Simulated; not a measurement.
Y$_{3}$Sn: what symmetry allows forces and stress to be

```xyz
4
Lattice="-2.7036 2.1575 5.2304 2.0719 -2.1575 4.9495 2.7036 2.1575 -5.2304" Properties=species:S:1:pos:R:3 pbc="T T T"
Y    -0.0391    2.1575    2.6088
Y     2.1110    0.0000    2.3407
Y    -0.3159    0.0000    5.0900
Sn    0.0000    0.0000    0.0000
```

All numbers below come from DFT PBEsol, scalar-relativistic, plane waves, PAW.

Settings: cutoff 420 eV, Γ-centred mesh 12×12×12 on the computed 4-atom cell, Gaussian smearing of 0.10 eV; no spin polarisation.

This distorted cell has space group C2/m, with 4 operations.

Question: Without a calculation: in which directions can each atom feel a force?

Answer: A force must be left unchanged by every operation that keeps its atom in place, so it lies in the space that those operations leave fixed. Atoms that the group maps onto each other feel forces of one size.
| atom | site symmetry | operations at the site | equivalent to atom | allowed force (Cartesian) |
| --- | --- | --- | --- | --- |
| Y1 | m | 2 | 1 | in the plane normal to (0.00, 1.00, 0.00) |
| Y2 | m | 2 | 1 | in the plane normal to (0.00, 1.00, 0.00) |
| Y3 | 2/m | 4 | 3 | none |
| Sn4 | 2/m | 4 | 4 | none |

That leaves 2 independent force components of 12. A relaxation in this cell that keeps the symmetry moves the atoms in these directions alone.

Question: And the stress tensor?

Answer: It must be invariant under the point group, which leaves 4 independent components: yz, xy vanish.

Question: Do the computed values obey this?

Answer: Yes. Forces (eV/Å):
```
Y1  -0.856  0.000 -0.456
Y2   0.856  0.000  0.456
Y3   0.000  0.000  0.000
Sn4  0.000  0.000  0.000
```

Stress (GPa, compression positive, xx yy zz yz xz xy): 1.76 4.94 3.15 0.00 2.79 0.00. The program imposes the same operations on density, forces and stress, so this confirms the analysis and is no independent test of the calculation.

The PBEsol single point behind this (4 atoms in its input) needed 85 s of wall time on one thread (processor not recorded). Launch command: `dft run input.yaml --threads 1 --pin off --max-ram 1331MiB --backend cpu --events-out ev --progress --plain --runs-dir out`. The program was a development build.
